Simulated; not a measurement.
## FeSi2

**The experiment.** The Crystallography Open Database holds a cell as deposited of tetragonal FeSi2 (space group P4/mmm), temperature not stated (2012, doi:10.1127/0935-1221/2012/0024-2237): a, c = 2.696, 5.147 Å, 12.47 Å³/atom.

The computed numbers are results of PBE, scalar-relativistic (collinear spin) in a plane-wave PAW code at 420 eV, 12×12×8 k-mesh, Gaussian smearing of 0.05 eV; PAW files: the program's generated set soft_2.

```
Fe Si
1.0
     2.70310    0.00000    0.00000
     0.00000    2.70310    0.00000
     0.00000    0.00000    5.13952
Fe Si
1 2
Cartesian
  0.0000 0.0000 0.0000
  1.3516 1.3516 1.3995
  1.3516 1.3516 3.7400
```

The chain of runs began from a cell as deposited in COD, expanded in volume.

Magnetic state: weakly polarised, site spin moments Fe 0.07 μB.

The geometry was relaxed with PBE and stays fixed; the gap of the first row includes a band path, the others are on their meshes. A negative pressure means that the level wants a smaller cell.

```
                                                    level   k-mesh  gap (eV)  P (GPa)  largest spin moment (μB)  rough cost (core-min)
                                                      PBE  12×12×8     metal      0.0                      0.07                      –
                                                   PBEsol  12×12×8     metal     -5.1                      0.05                      –
                                                      LDA  12×12×8     metal     -9.2                      0.00                      –
PBE with spin–orbit coupling, moments started along [001]  12×12×8     metal      0.0                      0.07                    2.9
```

And under r²SCAN (12×12×8, 500 eV): gap, the largest spin moment, pressure?

Gap zero (metallic), pressure -4.6 GPa, largest spin moment 0.19 μB; cost about 60 core-seconds.

**Why the levels differ.**

To first order a pressure P at this geometry moves the equilibrium volume by ΔV/V ≈ P/B0, with B0 = 180 GPa from PBE's equation of state: r²SCAN −4.56/179.5 = −2.5 %, about 12.2 Å³/atom; PBEsol −5.08/179.5 = −2.8 %, about 12.2 Å³/atom; LDA −9.18/179.5 = −5.1 %, about 11.9 Å³/atom (from 12.52). These are estimates, not relaxations.

The database's cell has 12.47 Å³/atom; among these estimates PBE comes closest.

The pressures rise from LDA over PBEsol to PBE. The gradient terms favour an uneven density and so weaken the binding; PBEsol's are smaller than PBE's, and LDA has none.

**Comparison.** The computed cell (2.703, 5.140 Å, 12.52 Å³/atom) differs from the database's by +0.4 % in volume, about +0.1 % in length. Agreement this close is partly luck: the calculation is for a static lattice, the crystal has zero-point motion and thermal expansion.

Site moments are integrated over atomic spheres, and over Gaussian weights of 0.5 Å with spin–orbit coupling, which catches less, so rows with and without it don't compare exactly; the coupling itself also lowers spin moments.

The run wasn't fully tested for a lower electronic state. So small a moment in a metal hangs on mesh and smearing, and semilocal functionals can overstate it, so the real crystal may have none.

Levels after the first row that show no cost went on from its state.

Pressures are a third of the stress tensor's trace; costs are rough, on shared cores (Arm Neoverse V1).

All levels make this tetragonal polymorph a metal, as is known for α-FeSi2; the semiconducting behaviour often associated with the compound belongs to the orthorhombic β phase. In the relaxed cell, each iron atom sits in a slightly distorted cube of eight silicon atoms, and silicon pairs along the c axis lie about as close as in elemental silicon. The bonding is therefore covalent as well as metallic, and an ionic picture of iron would mislead.

Mixing of Fe 3d with Si 3s and 3p states broadens the d bands and works against a local moment. Because the geometry is fixed, the spread in moments reflects each functional's balance of exchange splitting against band energy, not a change in volume. The larger r²SCAN value probably reflects that functional's tendency to exaggerate itinerant magnetism, and is no evidence of magnetic order. Real α-phase samples are commonly iron-deficient, so the agreement in volume doesn't establish that the ideal stoichiometric cell describes their electronic structure.
